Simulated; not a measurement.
# CdO2: convergence with k mesh

Crystal: CdO2.

```
CELL_PARAMETERS angstrom
2.71467 -5.95232 0.00000
2.71467 5.95232 0.00000
-2.44315 0.00000 2.71491
ATOMIC_POSITIONS crystal
Cd 0.11506 0.82346 0.94512
Cd 0.81756 0.11239 0.94474
O 0.22665 0.69897 0.42333
O 0.68589 0.20779 0.40353
O 0.65571 0.66023 0.81072
O 0.03266 0.03073 0.63021
```

The cell comes from a database or a generator and needn't be the stable form of this composition.

The cell isn't the ideal one: atoms moved at random, drawn with an rms of 0.05 Å.

```yaml
Program: an electronic-structure code
Task: convergence study
Functional: r2SCAN
Potentials_or_basis: built-in PAW
Cutoff: "500 eV (not typed: the program's choice for these potentials)"
k_mesh: 2 × 2 × 3
Occupations: gaussian, width 0.05 eV
Spin: no spin polarisation
```

These are the settings of the first run; the series varies k mesh, with any setting tied to it.

Hardware: 2 threads of Intel(R) Xeon(R) Platinum 8488C (Sapphire Rapids), on a shared host.

```csv
k mesh,"energy less the tightest run, at zero smearing (meV/atom)",pressure (GPa),largest force (eV/Å),SCF cycles,CPU time (s),peak memory (GiB)
2 × 2 × 3,5.48,-7.35,1.899,13,11,0.63
3 × 3 × 4,-1.27,-7.51,2.082,10,14,0.65
3 × 3 × 5,-1.27,-7.56,2.086,10,15,0.65
4 × 4 × 6,2.19,-7.52,2.112,9,26,0.69
5 × 5 × 7,0.51,-7.41,2.111,10,45,0.76
6 × 6 × 9,-0.08,-7.44,2.143,9,69,0.93
8 × 8 × 11,0.12,-7.42,2.143,10,160,1.4
10 × 10 × 13,-0.05,-7.43,2.142,9,250,2.1
11 × 11 × 16,0.00,-7.43,2.144,9,380,2.9
```

Against the tightest run, the energy stays within 1 meV/atom from 5 × 5 × 7 on; the pressure stays within 0.1 GPa from 4 × 4 × 6 on; the largest force stays within 0.005 eV/Å from 6 × 6 × 9 on. Meshes of other sizes hit other points, so gaps and Fermi surfaces needn't settle smoothly. The tightest run that finished is the yardstick and may itself not be fully converged.

Caveat, for the tightest run too: the PAW data sets come from PBE, with cores solved anew for the run's functional, which leaves a small shift of forces and pressure.
